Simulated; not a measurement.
## N vacancy in Zr3N4

The calculation used an electronic-structure code, DFT PBE, scalar-relativistic, plane waves, PAW. Run with 420 eV cutoff, 3×2×3 k-mesh, shifted by half a step, Gaussian smearing of 0.01 eV, collinear spin.

Host crystal, relaxed:

```cif
data_structure
_symmetry_space_group_name_H-M 'P 1'
_symmetry_Int_Tables_number 1
_cell_length_a 8.6981
_cell_length_b 8.6981
_cell_length_c 8.6981
_cell_angle_alpha 22.825
_cell_angle_beta 22.825
_cell_angle_gamma 22.825
_cell_volume 86.89
loop_
_atom_site_label
_atom_site_type_symbol
_atom_site_fract_x
_atom_site_fract_y
_atom_site_fract_z
_atom_site_occupancy
Zr1 Zr 0.22211 0.22211 0.22211 1
Zr2 Zr 0.77789 0.77789 0.77789 1
Zr3 Zr 0.00000 0.00000 0.00000 1
N1 N 0.62182 0.62182 0.62182 1
N2 N 0.86789 0.86789 0.86789 1
N3 N 0.13211 0.13211 0.13211 1
N4 N 0.37818 0.37818 0.37818 1
```

Supercell of 35 atoms, rows in host cell vectors: 1 -2 1; 0 -1 0; 3 -1 -2. Atoms relax at the host's cell, keeping the symmetry that the supercell leaves at the site. The cell is small, so energies carry finite-size errors of tenths of an eV. The host's Kohn–Sham gap is 1.06 eV. Atoms are taken from and returned to the elements' standard states.

The starting moments weren't kept.

Defect: N vacancy at (0.868, 0.868, 0.868) of the host cell.

What is the formation energy of the neutral defect?

1.91 eV.

Does the neutral defect carry a moment, and how do its surroundings relax?

It changes the cell's moment by 0.09 μB (a fraction, from partly filled bands). The nearest neighbours before are 3 Zr at 2.06 Å, 1 Zr at 2.29 Å; after relaxation the atoms near the site are 2 Zr at 2.07 Å, 1 Zr at 2.09 Å, 2 N at 2.48 Å, 1 N at 2.49 Å, 1 Zr at 2.52 Å; the largest move is 0.24 Å.

Cost: 4 of the runs behind this (inputs of 2 to 35 atoms) took 4 s to 4.6 min of wall time each, on 1 to 4 threads of Intel Xeon at 2.5 GHz (Skylake/Cascade Lake) or virtual AMD Turin (Zen 5), where recorded. Of these: PBE single point (35 atoms), 13 s on 4 threads; PBE relaxation (34 atoms), 4.6 min on 4 threads. Each time covers all that its run computed. Some machines were shared, and the program was a development build.
